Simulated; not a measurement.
Crystal: YTe.

```
CELL_PARAMETERS angstrom
0.00000 3.04000 3.04000
3.04000 0.00000 3.04000
3.04000 3.04000 0.00000
ATOMIC_POSITIONS crystal
Te 0.00000 0.00000 0.00000
Y 0.50000 0.50000 0.50000
```

* Program: an electronic-structure code
* Task: relaxation of cell and atoms
* Functional: r2SCAN
* Potentials or basis: built-in PAW
* Cutoff: 500 eV (not typed: the program's choice for these potentials)
* k mesh: 8 × 8 × 8
* Occupations: fermi-dirac, width 0.05 eV
* Spin: no spin polarisation

At the start: volume 28.09 Å³/atom.

Task: Where does the relaxation end?

Result: It ends after 5 steps and the volume is 29.31 Å³/atom (+4.3 %); space group Fm-3m (No. 225, to 0.05 Å).

The path:
```tsv
step	energy change (eV)	largest force (eV/Å)	volume (Å³)
1	0.0000	0.0000	56.19
2	-0.0006	0.0000	61.17
3	-0.0219	0.0000	58.81
4	-0.0221	0.0000	58.62
5	-0.0225	0.0000	58.62
```

Final structure:
```
Te Y
1.0
     0.00000    3.08318    3.08318
     3.08318    0.00000    3.08318
     3.08318    3.08318    0.00000
Te Y
1 1
Direct
  0.00000 0.00000 0.00000
  0.50000 0.50000 0.50000
```

Caveat: the plane-wave basis is chosen anew once the cell has moved, so the energies of steps on either side of that aren't comparable; the PAW data sets come from PBE, with cores solved anew for the run's functional, which leaves a small shift of forces and pressure.

Time and hardware: the r2SCAN cell relaxation behind this (2 atoms in its input) needed 18 s of wall time on 2 threads of Arm Neoverse V1, with a peak memory of 0.5 GiB. Command: `dft run input.yaml --threads 2 --pin off --max-ram 5632MiB --backend cpu --events-out ev --progress --plain --runs-dir out`. The host was shared with other jobs. The program was a development build.
